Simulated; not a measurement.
Crystal: Ti2GeC.

```xyz
8
Lattice="3.0873 0.0000 0.0000 -1.5436 2.6737 0.0000 0.0000 0.0000 12.9156" Properties=species:S:1:pos:R:3 pbc="T T T"
Ge    0.0000    1.7824    9.6867
Ge    1.5436    0.8912    3.2289
Ti    1.5436    0.8912   11.7617
Ti    0.0000    1.7824    1.1539
Ti    0.0000    1.7824    5.3039
Ti    1.5436    0.8912    7.6117
C     0.0000    0.0000    0.0000
C     0.0000    0.0000    6.4578
```

The cell is a database's computed one.

```yaml
Program: an electronic-structure code
Task: single point
Functional: PBEsol
Potentials_or_basis: built-in PAW
Cutoff: "420 eV (not typed: the program's choice for these potentials)"
k_mesh: 10 × 10 × 2
Occupations: fermi-dirac, width 0.05 eV
Spin: no spin polarisation
```

On this cell: pressure -4.3 GPa; largest force 0.272 eV/Å; band gap on the k mesh none (metal or under the smearing width).

The same run follows on a disturbed copy (atoms moved at random, drawn with an rms of 0.05 Å):

```
CELL_PARAMETERS angstrom
3.08729 0.00000 0.00000
-1.54365 2.67367 0.00000
0.00000 0.00000 12.91561
ATOMIC_POSITIONS crystal
Ge 0.33184 0.67885 0.75106
Ge 0.68899 0.33926 0.24653
Ti 0.66073 0.31903 0.91003
Ti 0.32393 0.66132 0.08874
Ti 0.34005 0.68681 0.40872
Ti 0.67229 0.33956 0.59206
C 0.99870 0.00057 0.00007
C 0.99804 0.99660 0.50040
```

Question: What changes?

Answer: The energy (extrapolated to zero smearing) moves by +10.1 meV/atom; pressure -4.7 GPa; largest force 0.886 eV/Å; band gap on the k mesh none (metal or under the smearing width).

Forces in eV/Å, atoms in the order of the input:
```
Ge   0.065 -0.122 -0.042
Ge  -0.196 -0.030  0.383
Ti  -0.108  0.399  0.410
Ti   0.232  0.159 -0.395
Ti   0.135 -0.477  0.652
Ti  -0.097 -0.163 -0.865
C   -0.027 -0.368 -0.131
C   -0.002  0.603 -0.013
```

Stress tensor (GPa, compression positive):
```
-5.19  0.18  0.02
 0.18 -5.16  0.09
 0.02  0.09 -3.86
```

Caveats: the PAW data sets come from PBE, with cores solved anew for the run's functional, which leaves a small shift of forces and pressure.

Timing: of two timed runs behind this (PBEsol single point; inputs of 8 atoms), the shorter needed 2.9 s of wall time and the longer 12 s, on 4 threads of AMD EPYC 7R43 (Zen 3). Launch command: `dft run input.yaml --threads 4 --pin off --max-ram 11264MiB --backend cpu --events-out ev --progress --plain --runs-dir out`. The hosts were shared, so the times are rough. The program was a development build.
